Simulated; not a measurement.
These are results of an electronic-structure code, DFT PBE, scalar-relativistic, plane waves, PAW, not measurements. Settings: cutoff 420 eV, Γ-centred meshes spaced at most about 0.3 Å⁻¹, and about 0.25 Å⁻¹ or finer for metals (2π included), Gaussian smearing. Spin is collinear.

Temperature and zero-point effects are left out.

Two relaxed structures of FePt:

A. (parallel moments up to 2.9 μB)

```
CELL_PARAMETERS angstrom
1.36543 0.78833 4.37619
-1.36543 0.78833 4.37619
0.00000 -1.57666 4.37619
ATOMIC_POSITIONS crystal
Fe 0.00000 0.00000 0.00000
Pt 0.50000 0.50000 0.50000
```

B. (parallel moments up to 2.9 μB)

```
CELL_PARAMETERS angstrom
2.72917 0.00000 0.00000
-1.36459 2.36353 0.00000
0.00000 0.00000 4.37077
ATOMIC_POSITIONS crystal
Fe 0.00000 0.00000 0.00000
Pt 0.33333 0.66667 0.50000
```

Question: Which would you expect to be lower, and how large is the difference?

Answer: A is lower, by 8 meV/atom. A has the CuPt (L1_1) type, space group R-3m (No. 166), 14.1 Å³/atom and no gap on its mesh; B has Fe and Pt ordered on hcp sites, space group P-6m2 (No. 187), 14.1 Å³/atom and no gap. Counting all near atoms (those within 1.25 times the shortest distance at each site), A and B both have Fe 12, Pt 12. Both come from invented guesses. The lowest form computed isn't among them: it has the CuAu (L1_0) type, space group P4/mmm (No. 123), 14.0 Å³/atom, is reached from a cell as deposited in COD and lies 113 meV/atom below the best shown.

For metals, differences of a few meV/atom aren't resolved. These runs have no spin–orbit coupling, which can matter for Pt. The magnetic state reached may not be the lowest. Cells relaxed within their symmetry can be saddle points. Some candidate types were left out of the draw beforehand, so a known form may be missing.
